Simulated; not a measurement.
# EuS (Fm-3m): notebook

One crystal, EuS, is run at these levels: RPBE, PBEsol; tasks: single point.

All numbers are computed with an electronic-structure code; they aren't measurements. Logs are shortened: lines on timing, memory, paths and dates and some standing lists are left out, and cuts for length are marked.

**What was measured.**

From “Crystal-field mediated electronic transitions of EuS up to 35 GPa”, 2022, pmc:8786971, for a powder of EuS at 300 K: band gap 1.72 eV (optical).

How close the calculation comes is told below.

## (1) The crystal as given

Symmetry: Fm-3m, No. 225, cubic system. Conventional cell: a = 5.957 Å, b = 5.957 Å, c = 5.957 Å, α = 90.00°, β = 90.00°, γ = 90.00°. Eu (site symmetry m-3m) is surrounded by 6 S at 2.98 Å. S (site symmetry m-3m) has 6 Eu at 2.98 Å as nearest neighbours.

## (2) Single point, RPBE, collinear spin, ferromagnetic start

Input file input.yaml:

```yaml
crystal:
  lattice:
    - [0.0, 2.9785, 2.9785]
    - [2.9785, 0.0, 2.9785]
    - [2.9785, 2.9785, 0.0]
  atoms:
    - { symbol: Eu, position: [0.0, 0.0, 0.0], spin: 7.0 }
    - { symbol: S, position: [0.5, 0.5, 0.5] }
hamiltonian:
  xc: rpbe
  pseudopotentials: { kind: paw }
magnetization:
  spin_polarized: true
kpoints:
  mp_grid: { grid: [8, 8, 8] }
scf:
  occupations: { method: gaussian, width: 0.05 }
output:
  forces: true
  stress: true
  eigenvalues: true
```

Potentials or basis: built-in PAW.

The run is started by

```console
dft run input.yaml --threads 2 --pin off --max-ram 5632MiB --backend cpu --events-out ev --progress --plain --runs-dir out
```

The log of the run:

```text
Warning: RAYON_NUM_THREADS=2 ignored (pool sized by the plan → 2); use --threads N
Engine: dft, x86_64-unknown-linux-gnu
Pseudopotentials: kind: paw
Pseudopotential: Eu, paw, valence charge 17, recommended cutoff 420 eV (normal), Eu.paw
Pseudopotential: S, paw, valence charge 6, recommended cutoff 420 eV (normal), S.paw
Functional definition: RPBE
  parameter kappa = 0.804
  parameter beta = 0.06672455060314922
  exchange = rpbe_x(kappa = kappa, mu = beta*pi^2/3)
  correlation = pbe_c(beta = beta)
Crystal: 2 atoms, lattice volume = 52.847 Å³
Basis set: ecut = 420 eV, 1037 PW (Γ), exchange–correlation on 60×60×60 points (8 copies of the dense FFT grid, shifted against one another)
Bands: 19, of which v1, the nominal top of the filled ones, is band 12 counted from 1 (11 counted from 0)
Symmetry: 48 space group operations
Space group: Fm-3m (ITA 225), of the structure as read, at distance tolerance 3.8e-5 Å
Magnetic group: BNS 225.116 (UNI 1618), of the structure as read, at distance tolerance 3.8e-5 Å
k-points: 29 of 512
Non-local potential: Eu, projectors of the file, l = 0: 3, l = 1: 2, l = 2: 2, l = 3: 3
Non-local potential: S, projectors of the file, l = 0: 2, l = 1: 2, l = 2: 2
PAW form: soft (Blöchl's): semilocal exchange-correlation on the pseudo side does not see the compensation charge
PAW frozen core: Eu, regenerated for the run's functional, and the local potential with it (the file was generated under x = pbe(κ = 0.804, μ = 0.2195149727645171), c = pbe(β = 0.06672455060314922))
PAW frozen core: S, regenerated for the run's functional, and the local potential with it (the file was generated under x = pbe(κ = 0.804, μ = 0.2195149727645171), c = pbe(β = 0.06672455060314922))
PAW one-centre angular grid: Eu, 590 points (default); XC on 64 Gauss nodes
PAW one-centre angular grid: S, 110 points (default); XC on 64 Gauss nodes
Initial density: superposition of atomic densities (chi_scale 0.1, normalization cell)
Starting moments: Σ|m| = 7 μB on 1 of 2 sites
Initial wavefunctions: pseudopotential atomic-orbital guess
Functional: x = rpbe, c = pbe(β = 0.06672455060314922)
SCF iter   1: F=—  HF=-9686.169666 eV  |F-HF|=—  |Δ(HF+E_count)|=         —  Δρ=4.06e-2 (↑4.06e-2 ↓2.39e-2)  dr2=1.03e0  dr2_m=3.73e-1  M=6.864 μB ∫|m|=6.961 μB  β_m=0.30  ethr=3.10e-3  ⟨swp⟩=5.9  Hψ=5258  notcnv=0
Mixer restart at iter 1: flushing history
preconditioner: auto → Kerker (q_TF=auto, 2.375 Å⁻¹)  [metal: Δε(μ)=0.007 eV  Ē_g=12.097 eV  σ=0.050 eV  W_gap=0.07  n_scr=14 (ndim 8)  ℏωp=23.4 eV  f_vac=0.000  D(μ)=4.10/eV (n_scr^D=58)]
spin=Collinear: Kerker preconditioning applied to the charge; magnetization (m = ρ↑ − ρ↓) channel mixes plain (no charge-response kernel on spin).
SCF iter   2: F=—  HF=-9686.400051 eV  |F-HF|=—  |Δ(HF+E_count)|=   2.30e-1  Δρ=2.74e-2 (↑2.74e-2 ↓1.72e-2)  dr2=5.33e-1  dr2_m=1.72e-1  M=6.870 μB ∫|m|=6.973 μB  β_m=0.55  ethr=3.10e-3  ⟨swp⟩=2.3  Hψ=2096  notcnv=0  defer=58
SCF iter   3: F=—  HF=-9686.854618 eV  |F-HF|=—  |Δ(HF+E_count)|=   4.55e-1  Δρ=1.55e-2 (↑1.55e-2 ↓4.81e-3)  dr2=1.41e-1  dr2_m=3.26e-2  M=6.923 μB ∫|m|=7.053 μB  β_m=0.65  ethr=2.32e-3  ⟨swp⟩=3.0  Hψ=2112  notcnv=0  defer=65
SCF iter   4: F=—  HF=-9687.072333 eV  |F-HF|=—  |Δ(HF+E_count)|=         —  Δρ=6.32e-3 (↑6.32e-3 ↓2.80e-3)  dr2=5.07e-2  dr2_m=2.80e-3  M=6.972 μB ∫|m|=7.113 μB  β_m=0.65  ethr=6.11e-4  ⟨swp⟩=2.9  Hψ=2623  notcnv=0  defer=66
Mixer restart at iter 4: flushing history
SCF iter   5: F=—  HF=-9687.115362 eV  |F-HF|=—  |Δ(HF+E_count)|=   4.30e-2  Δρ=4.34e-3 (↑4.34e-3 ↓1.90e-3)  dr2=2.81e-2  dr2_m=1.19e-3  M=6.987 μB ∫|m|=7.130 μB  β_m=0.63  ethr=2.20e-4  ⟨swp⟩=3.0  Hψ=1910  notcnv=0  defer=67
SCF iter   6: F=—  HF=-9687.141616 eV  |F-HF|=—  |Δ(HF+E_count)|=   2.63e-2  Δρ=9.26e-4 (↑9.26e-4 ↓8.95e-4)  dr2=2.84e-3  dr2_m=7.55e-6  M=6.995 μB ∫|m|=7.143 μB  β_m=0.91  ethr=1.22e-4  ⟨swp⟩=3.2  Hψ=2629  notcnv=0  defer=70
SCF iter   7: F=—  HF=-9687.143215 eV  |F-HF|=—  |Δ(HF+E_count)|=   1.60e-3  Δρ=8.13e-4 (↑8.13e-4 ↓3.37e-4)  dr2=7.70e-4  dr2_m=7.06e-5  M=6.996 μB ∫|m|=7.143 μB  β_m=0.86  ethr=1.23e-5  ⟨swp⟩=2.6  Hψ=1928  notcnv=0  defer=73
SCF iter   8: F=—  HF=-9687.143322 eV  |F-HF|=—  |Δ(HF+E_count)|=   1.07e-4  Δρ=7.29e-4 (↑7.29e-4 ↓1.93e-4)  dr2=3.30e-4  dr2_m=5.37e-5  M=6.996 μB ∫|m|=7.143 μB  β_m=0.75  ethr=3.35e-6  ⟨swp⟩=2.2  Hψ=2071  notcnv=0  defer=73
SCF iter   9: F=—  HF=-9687.143414 eV  |F-HF|=—  |Δ(HF+E_count)|=   9.22e-5  Δρ=3.57e-4 (↑3.57e-4 ↓9.77e-5)  dr2=7.69e-5  dr2_m=1.50e-5  M=6.997 μB ∫|m|=7.145 μB  β_m=0.88  ethr=1.44e-6  ⟨swp⟩=2.1  Hψ=1639  notcnv=0  defer=73
SCF iter  10: F=—  HF=-9687.143375 eV  |F-HF|=—  |Δ(HF+E_count)|=   3.93e-5  Δρ=1.15e-4 (↑1.15e-4 ↓2.46e-5)  dr2=7.30e-6  dr2_m=1.59e-6  M=6.997 μB ∫|m|=7.146 μB  β_m=0.94  ethr=3.34e-7  ⟨swp⟩=2.1  Hψ=1678  notcnv=0  defer=73
SCF iter  11: F=—  HF=-9687.143380 eV  |F-HF|=—  |Δ(HF+E_count)|=   5.08e-6  Δρ=7.78e-6 (↑7.78e-6 ↓3.99e-6)  dr2=5.80e-8  dr2_m=7.29e-9  M=6.997 μB ∫|m|=7.146 μB  β_m=0.97  ethr=3.17e-8  ⟨swp⟩=2.0  Hψ=1765  notcnv=0  defer=73
SCF iter  12: F=-9687.143380 eV  HF=-9687.143380 eV  |F-HF|=8.04e-9  |Δ(HF+E_count)|=   1.58e-7  Δρ=1.24e-6 (↑1.24e-6 ↓1.01e-6)  dr2=2.52e-9  dr2_m=1.02e-10  M=6.997 μB ∫|m|=7.147 μB  ethr=2.52e-10  ⟨swp⟩=6.4  Hψ=5325  notcnv=0
SCF 1 converged in 12 iterations: F = -9687.143380 eV  dr2 = 2.52e-9
SCF converged after 12 iterations
Magnetization: 6.9969 μB (14.9985 up, 8.0015 down)
Absolute magnetization: 7.1465 μB (∫|ρ↑−ρ↓|, with the PAW one-centre terms)
Spin contamination: 0.0120 ħ² per cell (⟨S²⟩ above its minimum at these occupations)
Per-site moments (μB) at R_I (Å): [(6.774024952669168, 1.22863125), (-0.06884760342723881, 1.22863125)]
Free energy (F): -9687.143380 eV
Harris-Foulkes:  -9687.143380 eV  (|F-HF|=8.04e-9)
Internal energy: -9687.142646 eV  (E = F + TS)
E sigma→0 (E₀):  -9687.143013 eV
Entropy (-TS):   -0.000734 eV (-0.367 meV/atom)
Fermi energy:    10.449686 eV
--- Per-component energies (eV) ---
  E_band       = -4.713013
  E_kinetic    = 460.508596
  E_local      = -2150.382220  (includes V_loc(G=0)·N_el)
  E_nonlocal   = 498.656228
  E_hartree    = 852.052315
  E_xc         = -277.072939
  E_vxc        = -292.890289  (∫ρ·V_xc dr)
  E_paw        = -7001.094701  (= ΣΔE_a)
  E_vpaw       = -224.709742  (= ΣTr[D̂ρ^β])
  E_aug_tail   = 0.000002  (compensation charges beyond the density's cutoff)
  E_ewald      = -2069.644683
  E_core_change = -0.165244  (= ΣΔE_core)
  E_smearing   = -0.000734  (= −TS)
  E_closure    = -0.000000  (closes the sum)
  Σ components = -9687.143380   (vs F -9687.143380, Δ=0.00e0)
--- Forces (eV/Å), atoms counted from 1 ---
  atom   1  Eu    -0.00000000    -0.00000000     0.00000000
  atom   2  S      0.00000000    -0.00000000    -0.00000000
  max |Σ_I F_I| component: 4.93e-30 eV/Å
--- Stress (GPa, compression-positive) ---
       -0.191123       0.000000      -0.000000
       -0.000000      -0.191123       0.000000
       -0.000000      -0.000000      -0.191123
  P = ⅓ Tr σ = -0.1911 GPa (-1.911 kbar)
--- Band table (eV; the first three rows and the last of 58) ---
  k-point 0 ↑: bands = ["-31.0340", "-9.7293", "-9.7293", "-9.7293", "-3.0011", "7.6913", "7.6913", "7.6913", "10.0616", "10.2187", "10.2187", "10.2187", "10.5325", "10.5325", "10.5325", "11.3884", "11.6173", "11.6173", "11.6173"]
  k-point 1 ↑: bands = ["-31.0321", "-9.7800", "-9.7328", "-9.7328", "-2.8839", "7.1541", "7.4937", "7.4937", "10.0546", "10.1894", "10.1894", "10.2194", "10.3630", "10.4002", "10.4002", "11.6591", "11.9090", "11.9090", "12.2488"]
  k-point 2 ↑: bands = ["-31.0276", "-9.8979", "-9.7414", "-9.7414", "-2.5960", "6.1790", "7.0854", "7.0854", "10.0430", "10.1382", "10.1382", "10.2210", "10.2455", "10.2585", "10.2585", "11.9927", "12.6312", "12.6312", "13.6225"]
  k-point 28 ↓: bands = ["-27.8757", "-7.5980", "-7.5980", "-7.5644", "-2.4383", "6.5157", "6.9306", "6.9306", "12.8193", "12.8193", "14.6759", "14.7676", "14.8166", "14.8166", "14.9646", "15.2090", "15.2090", "15.2359", "15.5890"]
```

Run time: 5.1 s. Hardware: 2 threads of Intel Xeon Platinum 8488C (Sapphire Rapids), shared host; peak memory 0.46 GiB.

Results:

```
Free energy            : -9687.1434 eV
Pressure               : -0.2 GPa
Band gap on the k mesh : none (metal or under the smearing width)
Net moment             : 7.00 μB per cell
Absolute moment        : 7.15 μB per cell
Site moments           : Eu +6.77; S -0.07 μB
```

Levels at points of the mesh, in eV from the Fermi level:
Spin up:
```
             k point  band 11  band 12  band 13  band 14  band 15  band 16  band 17  band 18  band 19
  (0.00, 0.00, 0.00)    -0.23    -0.23     0.08     0.08     0.08     0.94     1.17     1.17     1.17
 (0.00, 0.00, -0.50)    -0.36    -0.27    -0.27    -0.24    -0.23     3.00     3.30     3.74     3.74
(0.00, -0.50, -0.50)    -0.30    -0.29    -0.29    -0.25    -0.06    -0.06     3.15     3.37     4.59
```
Spin down:
```
             k point  band 5  band 6  band 7  band 8  band 9  band 10  band 11  band 12
  (0.00, 0.00, 0.00)  -13.45   -2.62   -2.62   -2.62    1.67     1.99     1.99     1.99
 (0.00, 0.00, -0.50)  -12.51   -5.07   -3.73   -3.73    3.00     4.10     4.10     4.20
(0.00, -0.50, -0.50)  -13.13   -3.72   -2.96   -2.96    0.02     4.03     4.11     4.27
```

Caveat: spin-orbit coupling is left out, which moves the levels of the heavy elements; a cell with one magnetic atom can't hold antiferromagnetic order, which such compounds often take; without U or exact exchange the f levels are misplaced, which can close gaps and shift moments and volumes; the PAW data sets come from PBE, with cores solved anew for the run's functional, which leaves a small shift of forces and pressure.

## (3) Single point, PBEsol, collinear spin, ferromagnetic start

input.yaml: that of step 2 with these lines changed.

```diff
@@ -9,3 +9,3 @@
 hamiltonian:
-  xc: rpbe
+  xc: pbesol
   pseudopotentials: { kind: paw }
```

Potentials or basis: built-in PAW.

The run is started by

```console
dft run input.yaml --threads 2 --pin off --max-ram 5632MiB --backend cpu --events-out ev --progress --plain --runs-dir out
```

The log of the run:

```text
Warning: RAYON_NUM_THREADS=2 ignored (pool sized by the plan → 2); use --threads N
Engine: dft, x86_64-unknown-linux-gnu
Pseudopotentials: kind: paw
Pseudopotential: Eu, paw, valence charge 17, recommended cutoff 420 eV (normal), Eu.paw
Pseudopotential: S, paw, valence charge 6, recommended cutoff 420 eV (normal), S.paw
Functional definition: PBEsol
  exchange = pbesol_x
  correlation = pbesol_c
Crystal: 2 atoms, lattice volume = 52.847 Å³
Basis set: ecut = 420 eV, 1037 PW (Γ), exchange–correlation on 60×60×60 points (8 copies of the dense FFT grid, shifted against one another)
Bands: 19, of which v1, the nominal top of the filled ones, is band 12 counted from 1 (11 counted from 0)
Symmetry: 48 space group operations
Space group: Fm-3m (ITA 225), of the structure as read, at distance tolerance 3.8e-5 Å
Magnetic group: BNS 225.116 (UNI 1618), of the structure as read, at distance tolerance 3.8e-5 Å
k-points: 29 of 512
Non-local potential: Eu, projectors of the file, l = 0: 3, l = 1: 2, l = 2: 2, l = 3: 3
Non-local potential: S, projectors of the file, l = 0: 2, l = 1: 2, l = 2: 2
PAW form: soft (Blöchl's): semilocal exchange-correlation on the pseudo side does not see the compensation charge
PAW frozen core: Eu, regenerated for the run's functional, and the local potential with it (the file was generated under x = pbe(κ = 0.804, μ = 0.2195149727645171), c = pbe(β = 0.06672455060314922))
PAW frozen core: S, regenerated for the run's functional, and the local potential with it (the file was generated under x = pbe(κ = 0.804, μ = 0.2195149727645171), c = pbe(β = 0.06672455060314922))
PAW one-centre angular grid: Eu, 590 points (default); XC on 64 Gauss nodes
PAW one-centre angular grid: S, 110 points (default); XC on 64 Gauss nodes
Initial density: superposition of atomic densities (chi_scale 0.1, normalization cell)
Starting moments: Σ|m| = 7 μB on 1 of 2 sites
Initial wavefunctions: pseudopotential atomic-orbital guess
Functional: x = pbesol(κ = 0.804, μ = 0.12345679012345678), c = pbesol(β = 0.046)
SCF iter   1: F=—  HF=-9552.895337 eV  |F-HF|=—  |Δ(HF+E_count)|=         —  Δρ=3.91e-2 (↑3.91e-2 ↓2.24e-2)  dr2=8.09e-1  dr2_m=3.53e-1  M=6.847 μB ∫|m|=6.943 μB  β_m=0.30  ethr=3.10e-3  ⟨swp⟩=5.9  Hψ=5301  notcnv=0
Mixer restart at iter 1: flushing history
preconditioner: auto → Kerker (q_TF=auto, 2.375 Å⁻¹)  [metal: Δε(μ)=0.002 eV  Ē_g=11.961 eV  σ=0.050 eV  W_gap=0.02  n_scr=14 (ndim 8)  ℏωp=23.4 eV  f_vac=0.000  D(μ)=4.32/eV (n_scr^D=58)]
spin=Collinear: Kerker preconditioning applied to the charge; magnetization (m = ρ↑ − ρ↓) channel mixes plain (no charge-response kernel on spin).
SCF iter   2: F=—  HF=-9553.094685 eV  |F-HF|=—  |Δ(HF+E_count)|=   1.99e-1  Δρ=2.61e-2 (↑2.61e-2 ↓1.60e-2)  dr2=4.10e-1  dr2_m=1.61e-1  M=6.859 μB ∫|m|=6.957 μB  β_m=0.54  ethr=3.10e-3  ⟨swp⟩=2.4  Hψ=2087  notcnv=0  defer=58
SCF iter   3: F=—  HF=-9553.485189 eV  |F-HF|=—  |Δ(HF+E_count)|=   3.91e-1  Δρ=1.42e-2 (↑1.42e-2 ↓4.36e-3)  dr2=1.11e-1  dr2_m=2.84e-2  M=6.881 μB ∫|m|=7.006 μB  β_m=0.65  ethr=1.78e-3  ⟨swp⟩=3.0  Hψ=2130  notcnv=0  defer=64
[... 11 lines left out ...]
SCF converged after 12 iterations
Magnetization: 6.9857 μB (14.9929 up, 8.0071 down)
Absolute magnetization: 7.1220 μB (∫|ρ↑−ρ↓|, with the PAW one-centre terms)
Spin contamination: 0.0111 ħ² per cell (⟨S²⟩ above its minimum at these occupations)
Per-site moments (μB) at R_I (Å): [(6.752585094160881, 1.22863125), (-0.061181512988676565, 1.22863125)]
Free energy (F): -9553.728961 eV
Harris-Foulkes:  -9553.728961 eV  (|F-HF|=3.13e-10)
Internal energy: -9553.728026 eV  (E = F + TS)
E sigma→0 (E₀):  -9553.728493 eV
Entropy (-TS):   -0.000935 eV (-0.468 meV/atom)
Fermi energy:    10.134456 eV
--- Per-component energies (eV) ---
  E_band       = -10.732037
  E_kinetic    = 459.595283
  E_local      = -2151.398064  (includes V_loc(G=0)·N_el)
  E_nonlocal   = 501.807537
  E_hartree    = 848.897107
  E_xc         = -273.313181
  E_vxc        = -291.367213  (∫ρ·V_xc dr)
  E_paw        = -6870.320807  (= ΣΔE_a)
  E_vpaw       = -227.164525  (= ΣTr[D̂ρ^β])
  E_aug_tail   = 0.000001  (compensation charges beyond the density's cutoff)
  E_ewald      = -2069.644683
  E_core_change = 0.648780  (= ΣΔE_core)
  E_smearing   = -0.000935  (= −TS)
  E_closure    = 0.000000  (closes the sum)
  Σ components = -9553.728961   (vs F -9553.728961, Δ=0.00e0)
--- Forces (eV/Å), atoms counted from 1 ---
  atom   1  Eu    -0.00000000     0.00000000     0.00000000
  atom   2  S      0.00000000    -0.00000000    -0.00000000
  max |Σ_I F_I| component: 3.45e-30 eV/Å
--- Stress (GPa, compression-positive) ---
       -5.428400      -0.000000       0.000000
       -0.000000      -5.428400      -0.000000
        0.000000      -0.000000      -5.428400
  P = ⅓ Tr σ = -5.4284 GPa (-54.284 kbar)
--- Band table (eV; the first three rows and the last of 58) ---
  k-point 0 ↑: bands = ["-31.2401", "-9.9352", "-9.9352", "-9.9352", "-3.2276", "7.4613", "7.4613", "7.4613", "9.7502", "9.9129", "9.9129", "9.9129", "10.2340", "10.2340", "10.2340", "10.9137", "11.2308", "11.2308", "11.2308"]
  k-point 1 ↑: bands = ["-31.2382", "-9.9876", "-9.9389", "-9.9389", "-3.1070", "6.8956", "7.2573", "7.2573", "9.7412", "9.8820", "9.8820", "9.9136", "10.0492", "10.0933", "10.0933", "11.2479", "11.5283", "11.5283", "11.8421"]
  k-point 2 ↑: bands = ["-31.2336", "-10.1091", "-9.9479", "-9.9479", "-2.8108", "5.8902", "6.8381", "6.8381", "9.7260", "9.8293", "9.8293", "9.9152", "9.9338", "9.9482", "9.9482", "11.6005", "12.2572", "12.2572", "13.2261"]
  k-point 28 ↓: bands = ["-28.1692", "-7.8585", "-7.8585", "-7.8206", "-2.6246", "6.2639", "6.6767", "6.6767", "12.3708", "12.3708", "14.2510", "14.3603", "14.3944", "14.3944", "14.5502", "14.7940", "14.7940", "14.8144", "15.2025"]
```

Wall time 5.2 s (2 threads of Intel Xeon Platinum 8488C (Sapphire Rapids), shared host); peak memory 0.45 GiB.

Results:

```
Free energy            : -9553.7290 eV
Pressure               : -5.4 GPa
Band gap on the k mesh : none (metal or under the smearing width)
Net moment             : 6.99 μB per cell
Absolute moment        : 7.12 μB per cell
Site moments           : Eu +6.75; S -0.06 μB
```

Caveat: spin-orbit coupling is left out, which moves the levels of the heavy elements; a cell with one magnetic atom can't hold antiferromagnetic order, which such compounds often take; without U or exact exchange the f levels are misplaced, which can close gaps and shift moments and volumes; the PAW data sets come from PBE, with cores solved anew for the run's functional, which leaves a small shift of forces and pressure. The state reached can hang on the start; a lower one may exist.

## (4) How close it comes

Step 2. Against the measured gap of EuS, 1.72 eV (optical; 300 K; powder; “Crystal-field mediated electronic transitions of EuS up to 35 GPa”, 2022, pmc:8786971), the calculated 0.00 eV is off by -1.72 eV. So large a miss can be the level of theory's own, or it may mean another phase, state or a wrong row. Spin-orbit coupling on Eu is left out. The value is that of RPBE on a finite k mesh, which can miss the band edges, without temperature or zero-point motion. Semilocal functionals fall short of measured gaps as a rule. The run's magnetic order (collinear spin, ferromagnetic start) needn't be the measured crystal's.

Step 3. Against the measured gap of EuS, 1.72 eV (optical; 300 K; powder; “Crystal-field mediated electronic transitions of EuS up to 35 GPa”, 2022, pmc:8786971), the calculated 0.00 eV is off by -1.72 eV. So large a miss can be the level of theory's own, or it may mean another phase, state or a wrong row. Spin-orbit coupling on Eu is left out. The value is that of PBEsol on a finite k mesh, which can miss the band edges, without temperature or zero-point motion. Semilocal functionals fall short of measured gaps as a rule. The run's magnetic order (collinear spin, ferromagnetic start) needn't be the measured crystal's.
